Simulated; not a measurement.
## LuSb: the effect of functional

Crystal: LuSb.

```
CELL_PARAMETERS angstrom
0.00000 3.03933 3.03933
3.03933 0.00000 3.03933
3.03933 3.03933 0.00000
ATOMIC_POSITIONS crystal
Lu 0.00000 0.00000 0.00000
Sb 0.50000 0.50000 0.50000
```

The cell is a database's computed one.

Alike in all runs:

| Property | Result |
| --- | --- |
| Program | unnamed code |
| Task | band structure |
| Potentials or basis | all-electron LAPW, scalar-relativistic |
| Cutoff | 221 eV (chosen from the basis error) |
| Basis error allowed | 0.001 eV/atom |
| k mesh | 8 × 8 × 8 |
| Occupations | fermi-dirac, width 0.05 eV |
| Spin | no spin polarisation |

| functional | pressure (GPa) |
| --- | --- |
| PBEsol | -2.5 |
| LDA | ? |
| r2SCAN | -0.1 |

Q: What does the run with functional LDA give?

A: Pressure -4.6 GPa.

Runs at the PBE level aren't shown here.

Wall times with 2 atoms in the input: LDA band structure, 20 s; PBEsol band structure, 21 s; r2SCAN band structure, 26 s. They ran on one thread of Arm Neoverse V1. Each time covers all that its run computed. The hosts were shared with other jobs. The program was a development build.
